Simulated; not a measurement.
# Stability checks on a candidate for GeS

It was relaxed at this level from a cell as deposited in COD.

All numbers below come from DFT PBE, scalar-relativistic, plane waves, PAW. Settings of the last relaxation (8-atom cell): 420 eV, 4×8×6 k points, Gaussian smearing of 0.02 eV, no spin polarisation.

```
CELL_PARAMETERS angstrom
10.77404 0.00000 0.00000
0.00000 3.66784 0.00000
0.00000 0.00000 4.45128
ATOMIC_POSITIONS crystal
Ge 0.12578 0.25000 0.63485
Ge 0.87422 0.75000 0.36515
Ge 0.37422 0.75000 0.13485
Ge 0.62578 0.25000 0.86515
S 0.84710 0.25000 0.00281
S 0.15290 0.75000 0.99719
S 0.65290 0.75000 0.50281
S 0.34710 0.25000 0.49719
```

The zero of energy is the elements' standard structures at the same level; no fitted shifts are applied.

Task: These tests were run: energy against the elements; random kick, then relaxation without symmetry; phonons on a 1×2×2 q mesh. What do they show?

Result:

```tsv
test	result
energy against the elements	−0.271 eV/atom
random kick, then relaxation without symmetry	returns
phonons on a 1×2×2 q mesh	no imaginary mode on the mesh, but the interpolation dips to 32i cm⁻¹ between its points
```

It fails none of these tests outright. Competing phases weren't compared here. Undecided within the accuracy: phonons on a 1×2×2 q mesh.

No dispersion correction is applied, so the spacing and binding between layers, chains or molecules are poorly described. The reference form of S is held partly by dispersion forces, which this level lacks. The kick test ran on a coarse mesh. The run for the phonons used a 4×8×6 k mesh.

Wall time of the runs, where recorded: PBE single point (8 atoms), 2.8 s; PBE cell relaxation (2 runs, 8 atoms), 17 to 66 s each; PBE phonon run, 22 min. They ran on one thread of AMD EPYC 9R45 (Zen 5). Launch command: `dft run input.yaml --threads 1 --pin off --max-ram 2560MiB --backend cpu --events-out ev --progress --plain --runs-dir out`. The times give a sense of scale, and aren't a controlled comparison. The hosts were shared, so the times are rough. The program was a development build.
